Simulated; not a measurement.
Step by step: Yb, relaxation of cell and atoms

Computed with DFT, r2SCAN, all-electron LAPW, scalar-relativistic.

Command: `dft run input.yaml --threads 1 --pin off --max-ram 3072MiB --backend cpu --events-out ev --progress --plain --runs-dir out` The run took about 45 s on 1 thread of a shared machine.

```yaml
crystal:
  lattice:
    - [0.0, 2.7153900247, 2.7153900247]
    - [2.7153900247, 0.0, 2.7153900247]
    - [2.7153900247, 2.7153900247, 0.0]
  atoms:
    - { symbol: Yb, position: [0.0, 0.0, 0.0] }
kpoints:
  mp_grid: { grid: [10, 10, 10] }
scf:
  occupations: { method: fermi_dirac, width: 0.05 }
hamiltonian:
  xc: r2scan
  pseudopotentials: { kind: all_electron, lapw: { basis_error: 0.001 } }
output:
  forces: true
  stress: true
relax:
  f_tol: 0.005
  max_steps: 80
  cell: {}
```

Semilocal functionals without a Hubbard term describe localised f shells poorly; where the shell is localised, the real material differs.

Spin–orbit coupling is left out, though it moves levels of the heavy atoms by tenths of an eV or more.

The geometry is COD entry 9010997, unchecked; take it as a test cell. The listed cell was then made from it by scaling, straining or moving an atom.

Each frame lists the cell vectors (Å), then Cartesian positions (Å); symmetry keeps all forces zero. Free energies count from the first step, -382583.4691 eV.

The walk took 5 evaluations in all; steps that aren't listed are left out.

Step 1: E = 0.0 meV, P = -2.07 GPa

```
cell 0.0000 2.7154 2.7154 2.7154 0.0000 2.7154 2.7154 2.7154 0.0000
Yb    0.0000    0.0000    0.0000
```

Step 2:

```
cell 0.0000 2.6686 2.6686 2.6686 0.0000 2.6686 2.6686 2.6686 0.0000
Yb    0.0000    0.0000    0.0000
```

Step 3: E = -34.2 meV, P = 0.34 GPa

```
cell 0.0000 2.5867 2.5867 2.5867 0.0000 2.5867 2.5867 2.5867 0.0000
Yb    0.0000    0.0000    0.0000
```

(1) Give the energy, pressure of step 2.

(2) How does the relaxation end?

Answers

(1) E = -22.0 meV, P = -1.36 GPa
```
Yb    0.0000    0.0000    0.0000
```

(2) It converges, with a = 5.205 Å, b = 5.205 Å, c = 5.205 Å, α = 90.00°, β = 90.00°, γ = 90.00° (conventional cell, space group Fm-3m). The last solve (on a basis chosen afresh for the final cell, so its energy is not quite comparable) gives E = -34.8 meV, P = -0.04 GPa:
```
cell 0.0000 2.6023 2.6023 2.6023 0.0000 2.6023 2.6023 2.6023 0.0000
Yb    0.0000    0.0000    0.0000
```
